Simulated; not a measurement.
This script for a convergence test of the plane-wave cutoff of GaSb, space group I-4m2 with the program's Python interface holds a mistake.

`run_ecut.py`:
```python
"""Convergence of GaSb with the plane-wave cutoff."""

import dft as az
from pymatgen.core import Lattice, Structure
from pymatgen.io.ase import AseAtomsAdaptor

pmg_structure = Structure(
    Lattice([[-2.753434, 2.753434, 1.590707], [2.753434, -2.753434, 1.590707], [2.753434, 2.753434, -1.590707]]),
    ["Ga", "Sb"],
    [
        [0.25, 0.75, 0.5],
        [0.0, 0.0, 0.0],
    ],
)
structure = az.Crystal.from_ase(AseAtomsAdaptor.get_atoms(pmg_structure))

job = (
    structure.calculation()
    .functional(az.Functional.LDA)
    .kpoints(8, 8, 8)
    .occupations(az.OccupationsMethod.FIXED)
    .stress()
)

rows = []
for value in [300, 350, 400, 450, 500, 550]:
    summary = job.basis(value).run().report
    rows.append((value, summary["free_energy_ev"] / len(summary["lattice"]["sites"]), summary["n_iterations"], sum(summary["stress_gpa"][i][i] for i in range(3)) / 3, summary["n_pw"]))

print(" cutoff (eV)   F/atom (eV)    iterations       P (GPa)   plane waves")
for row in rows:
    print(f"{str(row[0]):>12s}  {row[1]:12.5f}  {row[2]:12d}  {row[3]:12.3f}  {row[4]:12d}")

# the last row is the reference
for row in rows[:-1]:
    shift = 1000 * (row[1] - rows[-1][1])
    print(f"{row[0]}: {shift:+.2f} meV/atom" + ("  (within 1 meV)" if abs(shift) < 1 else ""))
```

```console
$ python run_ecut.py
DeckWarning: basis.ecutwfc = 300 eV is below the records' recommended 420 eV, and the density's cutoff is lower with it unless basis.ecutrho_ratio is high enough to keep the records' density cutoff: compare with a run at a higher cutoff
RunWarning: iter 1: σ=0 fill of 14 bands saw a band overlap (occupied 11.3901 eV > unoccupied 7.5804 eV) — on an unconverged iterate often a transient of an unconverged empty band; one that stands at the close is told there (band_overlap_at_count); if the run fails to converge, the spectrum is likely genuinely [...]
RunWarning: a fill by count may have filled part of one level: at k-index 45 the highest filled band, 7.953352 eV, and the lowest empty band, 7.953352 eV, stand 2.656e-13 eV apart, within the solve's uncertainty, 3.162e-4 eV. If they are one level, whatever splits it, however little, can move the result. A smearing [...]
RunWarning: the bands overlap at the fill by count (14 filled at each k-point of a channel): the highest filled level, 11.413749 eV at k-index 4, stands 3.8207 eV over the lowest empty one, 7.593056 eV at k-index 46, so that a fill of the lowest levels lies lower and no gap is reported. A metal, or a carrier in a [...]
DeckWarning: basis.ecutwfc = 350 eV is below the records' recommended 420 eV, and the density's cutoff is lower with it unless basis.ecutrho_ratio is high enough to keep the records' density cutoff: compare with a run at a higher cutoff
DeckWarning: basis.ecutwfc = 400 eV is below the records' recommended 420 eV, and the density's cutoff is lower with it unless basis.ecutrho_ratio is high enough to keep the records' density cutoff: compare with a run at a higher cutoff
 cutoff (eV)   F/atom (eV)    iterations       P (GPa)   plane waves
         300   -5020.91590             6        -0.610           557
         350   -5021.01022             7        -0.752           737
         400   -5021.01411             7        -0.760           885
         450   -5021.01495             7        -0.760          1045
         500   -5021.01536             7        -0.760          1253
         550   -5021.01543             7        -0.760          1359
300: +99.53 meV/atom
350: +5.20 meV/atom
400: +1.32 meV/atom
450: +0.47 meV/atom  (within 1 meV)
500: +0.07 meV/atom  (within 1 meV)
```
(Warnings from the package without file and line, shortened, repeats left out.)

The script ran to its end, but the result can't be trusted. Why?

The fault: fixed occupations, though the bands overlap at this level of theory. Mended:

`run_ecut.py`:
```python
"""Convergence of GaSb with the plane-wave cutoff."""

import dft as az
from pymatgen.core import Lattice, Structure
from pymatgen.io.ase import AseAtomsAdaptor

pmg_structure = Structure(
    Lattice([[-2.753434, 2.753434, 1.590707], [2.753434, -2.753434, 1.590707], [2.753434, 2.753434, -1.590707]]),
    ["Ga", "Sb"],
    [
        [0.25, 0.75, 0.5],
        [0.0, 0.0, 0.0],
    ],
)
structure = az.Crystal.from_ase(AseAtomsAdaptor.get_atoms(pmg_structure))

job = (
    structure.calculation()
    .functional(az.Functional.LDA)
    .kpoints(8, 8, 8)
    .occupations("fermi_dirac", width=0.05)
    .stress()
)

rows = []
for value in [300, 350, 400, 450, 500, 550]:
    summary = job.basis(value).run().report
    rows.append((value, summary["free_energy_ev"] / len(summary["lattice"]["sites"]), summary["n_iterations"], sum(summary["stress_gpa"][i][i] for i in range(3)) / 3, summary["n_pw"]))

print(" cutoff (eV)   F/atom (eV)    iterations       P (GPa)   plane waves")
for row in rows:
    print(f"{str(row[0]):>12s}  {row[1]:12.5f}  {row[2]:12d}  {row[3]:12.3f}  {row[4]:12d}")

# the last row is the reference
for row in rows[:-1]:
    shift = 1000 * (row[1] - rows[-1][1])
    print(f"{row[0]}: {shift:+.2f} meV/atom" + ("  (within 1 meV)" if abs(shift) < 1 else ""))
```

After the fix:

Running `python run_ecut.py` prints:
```text
DeckWarning: basis.ecutwfc = 300 eV is below the records' recommended 420 eV, and the density's cutoff is lower with it unless basis.ecutrho_ratio is high enough to keep the records' density cutoff: compare with a run at a higher cutoff
DeckWarning: basis.ecutwfc = 350 eV is below the records' recommended 420 eV, and the density's cutoff is lower with it unless basis.ecutrho_ratio is high enough to keep the records' density cutoff: compare with a run at a higher cutoff
DeckWarning: basis.ecutwfc = 400 eV is below the records' recommended 420 eV, and the density's cutoff is lower with it unless basis.ecutrho_ratio is high enough to keep the records' density cutoff: compare with a run at a higher cutoff
 cutoff (eV)   F/atom (eV)    iterations       P (GPa)   plane waves
         300   -5021.25884             6        -4.154           557
         350   -5021.35277             6        -4.253           737
         400   -5021.35665             6        -4.262           885
         450   -5021.35749             6        -4.262          1045
         500   -5021.35790             6        -4.262          1253
         550   -5021.35797             6        -4.262          1359
300: +99.12 meV/atom
350: +5.20 meV/atom
400: +1.32 meV/atom
450: +0.48 meV/atom  (within 1 meV)
500: +0.07 meV/atom  (within 1 meV)
```
(Warnings from the package without file and line.)

What to keep in mind:
- For a metal this k-point mesh is coarse: on a finer one energies can move by several to tens of meV an atom and pressures by half a GPa or more, differences at one mesh by less.
- Pressure is positive in compression.
- The structure comes from a database of computed cells and needn't be a stable or known phase.
- Shifts are counted from the last row, which is itself no proven limit.
- Timing: 46 s on 1 thread of Arm Neoverse N1, on a shared host, peak memory 0.53 GiB.
